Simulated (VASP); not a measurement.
# Self-consistent run: FFT grid far too small

Each of these inputs has this fault, where another one for the same material works. The last column compares the two results.

| Material | What happens |
|---|---|
| BN, P1 (no. 1) | energy higher by 476.6 meV/atom; forces off by up to 1.9435 eV/Å |
| CoO, Cm (no. 8) | energy higher by 757.5 meV/atom; pressure -30.27 in place of -3.63 GPa |
| AlRu, Pm (no. 6) | energy lower by 455.4 meV/atom; pressure 12.28 in place of 3.01 GPa |
| PbS, P1 (no. 1) | energy higher by 59.3 meV/atom; forces off by up to 0.2739 eV/Å |
| Ta₂N, P1 (no. 1) | energy higher by 133.6 meV/atom; forces off by up to 0.2553 eV/Å |
| Si, P1 (no. 1) | forces off by up to 0.1380 eV/Å; pressure 1.25 in place of 1.37 GPa |
| AlN, P1 (no. 1) | energy higher by 802.8 meV/atom; pressure -12.00 in place of 3.92 GPa |
| Bi, P-1 (no. 2) | energy higher by 83.7 meV/atom; pressure 1.00 in place of 2.29 GPa |

The input for BN that works:

INCAR:
```
ALGO = Normal
EDIFF = 1E-7
ENCUT = 450
ISIF = 2
ISMEAR = 0
LASPH = T
LCHARG = F
LREAL = F
LWAVE = F
NELM = 100
PREC = Accurate
SIGMA = 0.02
```

KPOINTS:
```
k-points
0
Gamma
  10 10 5
```

POSCAR:
```
BN
1.0
    2.5539396017      0.0000000000      0.0000000000
   -1.2769698009      2.2117765748      0.0000000000
    0.0000000000      0.0000000000      4.2268550000
N B
2 2
Direct
    0.3365110000      0.6668360000      0.1284800000
    0.6565330000      0.3281590000      0.6211270000
    0.3311970000      0.6639980000      0.5001640000
    0.6642870000      0.3271350000      0.9958560000
```

Commands:
```
cat potpaw_PBE.64/N/POTCAR potpaw_PBE.64/B/POTCAR > POTCAR
mpirun -np 1 vasp_std > vasp.out
```

Changes against the working input:
```
+ NGX = 8
+ NGY = 8
+ NGZ = 12
```

The working inputs serve as the yardstick here. Their own meshes and cutoffs needn't be converged.

Wall-clock times with 2 to 4 atoms in the input: PBE single point (16 runs), 4.3 s to 2.3 min each; PBE relaxation (8 runs), 2.9 to 25 min each. They ran on one MPI rank of various AMD EPYC and Intel Xeon processors. Each time covers all that its run computed. The hosts were shared, so the times are rough.
